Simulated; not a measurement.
CaCl2:

```
Ca Cl
1.0
     6.40524    0.00000    0.00000
     0.00000    6.40524    0.00000
     0.00000    0.00000    4.18433
Ca Cl
2 4
Direct
  0.00000 0.00000 0.00000
  0.50000 0.50000 0.50000
  0.19680 0.80320 0.50000
  0.30320 0.30320 0.00000
  0.80320 0.19680 0.50000
  0.69680 0.69680 0.00000
```

The cell comes from a database or a generator and needn't be the stable form of this composition.

| Property | Result |
| --- | --- |
| Program | unnamed code |
| Task | relaxation of cell and atoms |
| Functional | BLYP |
| Dispersion | D3(BJ) |
| Potentials or basis | built-in PAW |
| Cutoff | 420 eV (not typed: the program's choice for these potentials) |
| k mesh | 3 × 3 × 5 |
| Occupations | fermi-dirac, width 0.05 eV |
| Spin | no spin polarisation |

At the start: volume 28.61 Å³/atom.

Q: Where does the relaxation end?

A: It ends after 4 steps and the volume is 27.75 Å³/atom (-3.0 %); space group P4_2/mnm (No. 136, to 0.05 Å).

The path:
```tsv
step	energy change (eV)	largest force (eV/Å)	volume (Å³)
1	0.0000	0.0400	171.67
2	-0.0182	0.0058	166.13
3	-0.0184	0.0030	166.49
4	-0.0183	0.0030	166.49
```

Final structure:
```cif
data_structure
_symmetry_space_group_name_H-M 'P 1'
_symmetry_Int_Tables_number 1
_cell_length_a 6.3305
_cell_length_b 6.3305
_cell_length_c 4.1543
_cell_angle_alpha 90.000
_cell_angle_beta 90.000
_cell_angle_gamma 90.000
_cell_volume 166.49
loop_
_atom_site_label
_atom_site_type_symbol
_atom_site_fract_x
_atom_site_fract_y
_atom_site_fract_z
_atom_site_occupancy
Ca1 Ca 0.00000 0.00000 0.00000 1
Ca2 Ca 0.50000 0.50000 0.50000 1
Cl1 Cl 0.19788 0.80212 0.50000 1
Cl2 Cl 0.30212 0.30212 0.00000 1
Cl3 Cl 0.80212 0.19788 0.50000 1
Cl4 Cl 0.69788 0.69788 0.00000 1
```

Caveat: the plane-wave basis is chosen anew once the cell has moved, so the energies of steps on either side of that aren't comparable; the PAW data sets come from PBE, with cores solved anew for the run's functional, which leaves a small shift of forces and pressure.

Cost: the BLYP+D3(BJ) cell relaxation behind this (6 atoms in its input) took 6.7 s of wall time on 2 threads of Arm Neoverse V2, with a peak memory of 0.41 GiB. Command: `dft run input.yaml --threads 2 --pin off --max-ram 5632MiB --backend cpu --events-out ev --progress --plain --runs-dir out`. The host was shared, and the program was a development build.
